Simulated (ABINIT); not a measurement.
# HfSeS (P3m1) in ABINIT: notebook, part 2 of 2

ABINIT 10.8.3 (patched build). The steps go on from the part before.

## (3) Band structure, PBEsol

Contents of run.abi:

```
ndtset 2

pp_dirpath "./"
pseudos "Hf.GGA_PBE-JTH.xml, Se.GGA_PBE-JTH.xml, S.GGA_PBE-JTH.xml"

acell 3.7020407655 3.7020407656 6.2831612907 Angstrom
rprim
     1.0000000000     0.0000000000     0.0000000000
    -0.5000000000     0.8660254038     0.0000000000
     0.0000000000     0.0000000000     1.0000000000
ntypat 3
znucl 72 34 16
natom 3
typat 1 2 3
xred
     0.0000000000     0.0000000000     0.9881210900
     0.3333333333     0.6666666667     0.2424842600
     0.6666666667     0.3333333333     0.7693946500

ecut 20.0
pawecutdg 40.0
pawxcdev 0

ixc -116133

occopt 3
tsmear 0.00183747

nstep 100

iomode 3
prtwf 0
prteig 0
prtebands 0
enunit 1
prtden1 1
prtvha1 1
prtvclmb1 1
prtpot1 1

kptopt1 1
ngkpt1 8 8 5
nshiftk1 1
shiftk1 0.0 0.0 0.0
nband1 16
tolvrs1 1.0e-9

iscf2 -2
getden2 1
nband2 22
nbdbuf2 4
tolwfr2 1.0e-11
kptopt2 -7
ndivsm2 8
prteig2 1
prtvol2 -3
kptbounds2
     0.0000000000     0.0000000000     0.0000000000
     0.5000000000     0.0000000000     0.0000000000
     0.3333333333     0.3333333333     0.0000000000
     0.0000000000     0.0000000000     0.0000000000
     0.0000000000     0.0000000000     0.5000000000
     0.5000000000     0.0000000000     0.5000000000
     0.3333333333     0.3333333333     0.5000000000
     0.0000000000     0.0000000000     0.5000000000
```

Potentials or basis: JTH PAW PBE v2.0.

Launch:

```console
$ abinit run.abi > log 2>&1
```

run.abo:

```text
.Version 10.8.3 of ABINIT
 DATASET    1 : space group P3 m 1 (#156); Bravais hP (primitive hexag.)
================================================================================
 Values of the parameters that define the memory need for DATASET  1.
     intxc =       0    ionmov =       0      iscf =      17    lmnmax =      18
     lnmax =       6     mgfft =      48  mpssoang =       3    mqgrid =    3381
     natom =       3  nloc_mem =       2    nspden =       1   nspinor =       1
    nsppol =       1      nsym =       6    n1xccc =       1    ntypat =       3
    occopt =       3   xclevel =       2
       mpw =        2165          nfft =       43200          nkpt =          40
 PAW method is used; the additional fine FFT grid is defined by:
   mgfftf=        72    nfftf =    115200
================================================================================
================================================================================

 DATASET    2 : space group P3 m 1 (#156); Bravais hP (primitive hexag.)
================================================================================
 Values of the parameters that define the memory need for DATASET  2.
     intxc =       0    ionmov =       0      iscf =      -2    lmnmax =      18
     lnmax =       6     mgfft =      48  mpssoang =       3    mqgrid =    3381
     natom =       3  nloc_mem =       2    nspden =       1   nspinor =       1
    nsppol =       1      nsym =       6    n1xccc =       1    ntypat =       3
    occopt =       3   xclevel =       2
       mpw =        2176          nfft =       43200          nkpt =          95
 PAW method is used; the additional fine FFT grid is defined by:
   mgfftf=        72    nfftf =    115200
================================================================================
================================================================================

--------------------------------------------------------------------------------
------------- Echo of variables that govern the present computation ------------
--------------------------------------------------------------------------------
 -outvars: echo values of preprocessed input variables --------
            acell      6.9958431537E+00  6.9958431539E+00  1.1873454044E+01 Bohr
[... 1129 lines left out ...]
   5.21193    5.21193    5.42962    9.21674    9.21674   10.94907
 kpt#   2, nband= 22, wtk=  1.00000, kpt=  0.0313  0.0000  0.0000 (reduced coord)
 -62.31487  -30.94900  -30.86126  -30.86003  -13.26293  -11.80109   -4.77488   -2.88908
  -2.86424   -0.25916   -0.03243    0.02867    1.66293    1.68830    2.22046    4.62356
   5.06681    5.20570    5.62792    9.18810    9.25795   10.92639
 kpt#   3, nband= 22, wtk=  1.00000, kpt=  0.0625  0.0000  0.0000 (reduced coord)
 -62.31473  -30.94811  -30.86587  -30.86107  -13.23085  -11.80296   -4.73502   -2.94401
  -2.84854   -0.33034   -0.20490   -0.07610    1.68565    1.80812    2.29167    4.70537
   4.96513    5.18987    5.94332    9.11190    9.37896   10.82313
 kpt#   4, nband= 22, wtk=  1.00000, kpt=  0.0938  0.0000  0.0000 (reduced coord)
 -62.31451  -30.94666  -30.87334  -30.86277  -13.17824  -11.80599   -4.66955   -3.02552
  -2.82369   -0.68016   -0.21951   -0.19331    1.67299    1.97485    2.39873    4.65331
   5.13784    5.17163    6.29540    9.01136    9.57156   10.59696
 kpt#   5, nband= 22, wtk=  1.00000, kpt=  0.1250  0.0000  0.0000 (reduced coord)
[... 349 lines left out ...]
  -2.80506   -1.47595   -0.69982   -0.33477    1.78617    1.82920    2.80872    4.81115
   5.36870    6.26171    7.05553    8.61604    8.90624    9.75090
 kpt#  93, nband= 22, wtk=  1.00000, kpt=  0.0370  0.0370  0.5000 (reduced coord)
 -62.31473  -30.94818  -30.86617  -30.86118  -13.08255  -12.04005   -3.90812   -3.03771
  -2.82771   -1.64082   -0.37318   -0.16881    1.70359    1.74978    2.61422    5.04903
   5.44598    5.99040    6.88466    8.52460    9.09281    9.48937
 kpt#  94, nband= 22, wtk=  1.00000, kpt=  0.0185  0.0185  0.5000 (reduced coord)
 -62.31487  -30.94912  -30.86133  -30.86006  -13.11593  -12.04229   -3.94009   -2.90364
  -2.84305   -1.77945   -0.11814   -0.05690    1.64231    1.66311    2.48243    5.29384
   5.49044    5.75328    6.77005    8.43516    9.24066    9.34325
 kpt#  95, nband= 22, wtk=  1.00000, kpt=  0.0000  0.0000  0.5000 (reduced coord)
 -62.31492  -30.94944  -30.85971  -30.85971  -13.12715  -12.04304   -3.95101   -2.84847
  -2.84847   -1.83675   -0.01702   -0.01702    1.61964    1.61964    2.43709    5.50460
   5.50460    5.55151    6.72891    8.39693    9.29785    9.29785

== END DATASET(S) ==============================================================
================================================================================

 -outvars: echo values of variables after computation  --------
            acell      6.9958431537E+00  6.9958431539E+00  1.1873454044E+01 Bohr
           etotal1    -7.0134650563E+01
            fcart1     7.1846537619E-28 -5.3332222927E-28 -1.3929918030E-03
                       2.5659477721E-28 -7.9998334391E-28  4.7809083633E-04
                      -9.7506015340E-28  1.3333055732E-27  9.1490096665E-04
            rprim      1.0000000000E+00  0.0000000000E+00  0.0000000000E+00
                      -5.0000000000E-01  8.6602540380E-01  0.0000000000E+00
                       0.0000000000E+00  0.0000000000E+00  1.0000000000E+00
           strten1     7.3887462471E-05  7.3887461379E-05  1.7679406329E-05
                       0.0000000000E+00  0.0000000000E+00  1.8922220342E-13
           xangst      0.0000000000E+00  0.0000000000E+00  6.2085241832E+00
                      -3.3333284818E-11  2.1373742326E+00  1.5235677160E+00
                       1.8510203827E+00  1.0686871163E+00  4.8342306822E+00
             xred      0.0000000000E+00  0.0000000000E+00  9.8812109000E-01
                       3.3333333333E-01  6.6666666667E-01  2.4248426000E-01
                       6.6666666667E-01  3.3333333333E-01  7.6939465000E-01
 Calculation completed.
```

Results:

| Item | Value |
| --- | --- |
| Free energy | -1908.4611 eV |
| Pressure | -1.6 GPa |
| Largest force | 0.072 eV/Å |
| Band gap on the k mesh | 0.74 eV, indirect (least direct gap 1.58 eV) |
| Band gap along the path | 0.72 eV, indirect (least direct gap 1.58 eV) |
| Valence electrons inside the program's atomic spheres | Hf 9.40; Se 3.99; S 3.59 |

Forces in eV/Å, atoms in the order of the input:
```
Hf   0.000  0.000 -0.072
Se   0.000  0.000  0.025
S    0.000  0.000  0.047
```

Stress tensor (GPa, compression positive):
```
-2.17  0.00  0.00
 0.00 -2.17  0.00
 0.00  0.00 -0.52
```

Levels at the corners of the path, in eV from the valence-band top:
```csv
point,band 9,band 10,band 11,band 12,band 13,band 14,band 15,band 16
Γ,-2.94,-0.33,0.00,0.00,1.58,1.58,2.13,4.51
M,-2.71,-2.70,-1.99,-1.27,0.86,3.48,3.49,5.47
K,-3.52,-2.43,-2.14,-1.97,2.18,3.01,3.42,5.00
Γ,-2.94,-0.33,0.00,0.00,1.58,1.58,2.13,4.51
A,-2.92,-1.90,-0.09,-0.09,1.55,1.55,2.37,5.44
L,-2.79,-2.56,-1.21,-1.12,0.72,3.47,3.51,5.14
H,-3.75,-2.34,-2.04,-1.97,2.29,2.80,2.98,5.49
A,-2.92,-1.90,-0.09,-0.09,1.55,1.55,2.37,5.44
```

Caveat: the PAW data sets were made with another functional, which shifts forces and pressure a little; spin-orbit coupling is left out, which moves the levels of the heavy elements; this functional lacks dispersion, which binds the layers, so the pressure and a relaxed spacing across them are unreliable.

## (4) Band structure, r2SCAN

Changes to run.abi since step 3:

```diff
@@ -19,7 +19,8 @@
 
-ecut 20.0
-pawecutdg 40.0
+ecut 24.0
+pawecutdg 46.0
+
+ixc -497498
+usekden 1
 pawxcdev 0
-
-ixc -116133
 
@@ -36,2 +37,3 @@
 prtden1 1
+prtkden1 1
 prtvha1 1
@@ -45,3 +47,3 @@
 nband1 16
-tolvrs1 1.0e-9
+tolvrs1 1.0e-7
 
@@ -49,2 +51,3 @@
 getden2 1
+getkden2 1
 nband2 22
```

Potentials or basis: JTH PAW PBE v2.0.

Launch:

```console
$ abinit run.abi > log 2>&1
```

run.abo:

```text
.Version 10.8.3 of ABINIT
 DATASET    1 : space group P3 m 1 (#156); Bravais hP (primitive hexag.)
================================================================================
 Values of the parameters that define the memory need for DATASET  1.
     intxc =       0    ionmov =       0      iscf =      17    lmnmax =      18
     lnmax =       6     mgfft =      54  mpssoang =       3    mqgrid =    3626
     natom =       3  nloc_mem =       2    nspden =       1   nspinor =       1
    nsppol =       1      nsym =       6    n1xccc =       1    ntypat =       3
    occopt =       3   xclevel =       2
       mpw =        2858          nfft =       55296          nkpt =          40
 PAW method is used; the additional fine FFT grid is defined by:
   mgfftf=        75    nfftf =    151875
================================================================================
================================================================================

 DATASET    2 : space group P3 m 1 (#156); Bravais hP (primitive hexag.)
================================================================================
 Values of the parameters that define the memory need for DATASET  2.
     intxc =       0    ionmov =       0      iscf =      -2    lmnmax =      18
     lnmax =       6     mgfft =      54  mpssoang =       3    mqgrid =    3626
     natom =       3  nloc_mem =       2    nspden =       1   nspinor =       1
    nsppol =       1      nsym =       6    n1xccc =       1    ntypat =       3
    occopt =       3   xclevel =       2
       mpw =        2858          nfft =       55296          nkpt =          95
 PAW method is used; the additional fine FFT grid is defined by:
   mgfftf=        75    nfftf =    151875
================================================================================
================================================================================

--------------------------------------------------------------------------------
------------- Echo of variables that govern the present computation ------------
--------------------------------------------------------------------------------
 -outvars: echo values of preprocessed input variables --------
            acell      6.9958431537E+00  6.9958431539E+00  1.1873454044E+01 Bohr
[... 1153 lines left out ...]
   5.37145    5.37145    6.05787    9.70927    9.70927   11.68425
 kpt#   2, nband= 22, wtk=  1.00000, kpt=  0.0313  0.0000  0.0000 (reduced coord)
 -64.38605  -32.30381  -32.21814  -32.21693  -13.94899  -12.44333   -4.97436   -3.17608
  -3.15233   -0.44025   -0.21437   -0.16120    1.86341    1.88803    2.49164    5.22776
   5.36465    5.40615    6.18336    9.68281    9.75208   11.65664
 kpt#   3, nband= 22, wtk=  1.00000, kpt=  0.0625  0.0000  0.0000 (reduced coord)
 -64.38590  -32.30287  -32.22278  -32.21796  -13.91650  -12.44538   -4.93382   -3.22879
  -3.13744   -0.50576   -0.37311   -0.25704    1.88811    2.00191    2.55069    5.08017
   5.34703    5.56086    6.46754    9.61216    9.87763   11.54488
 kpt#   4, nband= 22, wtk=  1.00000, kpt=  0.0938  0.0000  0.0000 (reduced coord)
 -64.38567  -32.30135  -32.23028  -32.21963  -13.86327  -12.44865   -4.86725   -3.30704
  -3.11388   -0.83294   -0.39241   -0.36945    1.88506    2.16541    2.64641    4.94680
   5.32587    5.80974    6.81916    9.51928   10.07784   11.29453
 kpt#   5, nband= 22, wtk=  1.00000, kpt=  0.1250  0.0000  0.0000 (reduced coord)
[... 349 lines left out ...]
  -3.09522   -1.65442   -0.84769   -0.50116    1.97040    2.04731    3.07566    5.06692
   5.52153    6.76898    7.78364    9.25154    9.43140   10.27912
 kpt#  93, nband= 22, wtk=  1.00000, kpt=  0.0370  0.0370  0.5000 (reduced coord)
 -64.38591  -32.30292  -32.22308  -32.21806  -13.76780  -12.68207   -4.07577   -3.31484
  -3.11635   -1.81358   -0.53620   -0.34712    1.89471    1.95597    2.91116    5.30446
   5.59830    6.47738    7.61762    9.18704    9.60598    9.99614
 kpt#  94, nband= 22, wtk=  1.00000, kpt=  0.0185  0.0185  0.5000 (reduced coord)
 -64.38606  -32.30390  -32.21822  -32.21695  -13.80141  -12.68431   -4.10834   -3.18719
  -3.13073   -1.94559   -0.30081   -0.24593    1.84230    1.86490    2.80451    5.53477
   5.64318    6.23769    7.50759    9.11256    9.74082    9.83940
 kpt#  95, nband= 22, wtk=  1.00000, kpt=  0.0000  0.0000  0.5000 (reduced coord)
 -64.38613  -32.30423  -32.21659  -32.21659  -13.81273  -12.68505   -4.11944   -3.13581
  -3.13581   -1.99907   -0.21050   -0.21050    1.82359    1.82359    2.76845    5.65773
   5.65773    6.11661    7.46876    9.07826    9.79224    9.79224

== END DATASET(S) ==============================================================
================================================================================

 -outvars: echo values of variables after computation  --------
            acell      6.9958431537E+00  6.9958431539E+00  1.1873454044E+01 Bohr
           etotal1    -1.6925753338E+01
            fcart1     1.5395686633E-28 -5.0369321654E-28  7.6343938837E-04
                      -3.0791373265E-28  1.0073864331E-27  1.9307431995E-04
                       1.5395686633E-28 -5.0369321654E-28 -9.5651370832E-04
            rprim      1.0000000000E+00  0.0000000000E+00  0.0000000000E+00
                      -5.0000000000E-01  8.6602540380E-01  0.0000000000E+00
                       0.0000000000E+00  0.0000000000E+00  1.0000000000E+00
           strten1    -1.3664867668E-05 -1.3664868752E-05 -1.4961207095E-05
                       0.0000000000E+00  0.0000000000E+00  1.8785754359E-13
           xangst      0.0000000000E+00  0.0000000000E+00  6.2085241832E+00
                      -3.3333284818E-11  2.1373742326E+00  1.5235677160E+00
                       1.8510203827E+00  1.0686871163E+00  4.8342306822E+00
             xred      0.0000000000E+00  0.0000000000E+00  9.8812109000E-01
                       3.3333333333E-01  6.6666666667E-01  2.4248426000E-01
                       6.6666666667E-01  3.3333333333E-01  7.6939465000E-01
 Calculation completed.
```

What came out:

```yaml
Free_energy: -460.5732 eV
Pressure: 0.4 GPa
Largest_force: 0.049 eV/Å
Band_gap_on_the_k_mesh: 1.15 eV, indirect (least direct gap 1.97 eV)
Band_gap_along_the_path: 1.13 eV, indirect (least direct gap 1.97 eV)
Valence_electrons_inside_the_program's_atomic_spheres: Hf 9.36; Se 4.05; S 3.62
```

Forces on the atoms (eV/Å):
```
Hf   0.000  0.000  0.039
Se   0.000  0.000  0.010
S    0.000  0.000 -0.049
```

Levels at the corners of the path, in eV from the valence-band top:
```
point  band 9  band 10  band 11  band 12  band 13  band 14  band 15  band 16
    Γ   -3.03    -0.32     0.00     0.00     1.97     1.97     2.60     5.42
    M   -2.80    -2.69    -2.00    -1.30     1.27     3.92     3.99     6.01
    K   -3.51    -2.46    -2.15    -1.99     2.64     3.43     3.87     5.37
    Γ   -3.03    -0.32     0.00     0.00     1.97     1.97     2.60     5.42
    A   -3.01    -1.87    -0.08    -0.08     1.95     1.95     2.89     5.78
    L   -2.88    -2.57    -1.22    -1.15     1.13     3.91     4.01     5.80
    H   -3.74    -2.36    -2.08    -2.00     2.75     3.24     3.44     5.84
    A   -3.01    -1.87    -0.08    -0.08     1.95     1.95     2.89     5.78
```

Caveat: totals of a meta-GGA on PAW files have another zero than those of a GGA; the PAW data sets were made with another functional, which shifts forces and pressure a little; spin-orbit coupling is left out, which moves the levels of the heavy elements.

## (5) Overview

| level | potentials or basis | cutoff (eV) | fine-grid cutoff | gap on the mesh (eV) | pressure (GPa) | largest force (eV/Å) |
| --- | --- | --- | --- | --- | --- | --- |
| LDA | JTH PAW LDA v2.0 | 544 | 1088.46 eV | 0.68 | -4.1 | 0.27 |
| PBEsol | JTH PAW PBE v2.0 | 544 | 1088.46 eV | 0.74 | -1.6 | 0.07 |
| r2SCAN | JTH PAW PBE v2.0 | 653 | 1251.72 eV | 1.15 | 0.4 | 0.05 |

Alike in all rows: task band structure; no spin polarisation; cell as given; k mesh 8 × 8 × 5; smearing fermi-dirac 0.05 eV.

Caveats: spin-orbit coupling is left out, which moves the levels of the heavy elements; the PAW data sets were made with another functional, which shifts forces and pressure a little (some runs); this functional lacks dispersion, which binds the layers, so the pressure and a relaxed spacing across them are unreliable (some runs); totals of a meta-GGA on PAW files have another zero than those of a GGA (some runs).

Absolute energies hang on the potentials; compare differences alone.
